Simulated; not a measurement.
The system is TiSi2.

```
Ti Si
1.0
     1.76511   -6.75928    0.00000
     1.76511    6.75928    0.00000
     0.00000    0.00000    3.56517
Ti Si
2 4
Direct
  0.10312 0.89688 0.25000
  0.89688 0.10312 0.75000
  0.75031 0.24969 0.25000
  0.24969 0.75031 0.75000
  0.44175 0.55825 0.25000
  0.55825 0.44175 0.75000
```

The cell comes from a database or a generator and needn't be the stable form of this composition.

Program: an electronic-structure code. Alike in all runs: potentials or basis all-electron LAPW, scalar-relativistic; no spin polarisation; cell as given; k mesh 8 × 8 × 8; smearing fermi-dirac 0.05 eV.

Question: Order these runs on this cell by their pressure, lowest first.
A. level PBEsol; cutoff (eV) 231; basis error allowed 0.001 eV/atom
B. level r2SCAN; cutoff (eV) 212; basis error allowed 0.002 eV/atom
C. level LDA; cutoff (eV) 212; basis error allowed 0.002 eV/atom
D. level PBE; cutoff (eV) 212; basis error allowed 0.002 eV/atom

Answer: C (-5.4 GPa), A (-2.2 GPa), B (-0.2 GPa), D (1.8 GPa).

Not every run made on this cell is shown here.

Timing: 4 timed runs behind this (inputs of 6 atoms) needed 28 to 36 s of wall time each, on 4 threads of Arm Neoverse V1 or Intel Xeon Platinum 8375C (Ice Lake). For example: PBE band structure, 28 s; PBEsol single point, 36 s. Each time covers all that its run computed. The hosts were shared with other jobs. The program was a development build.
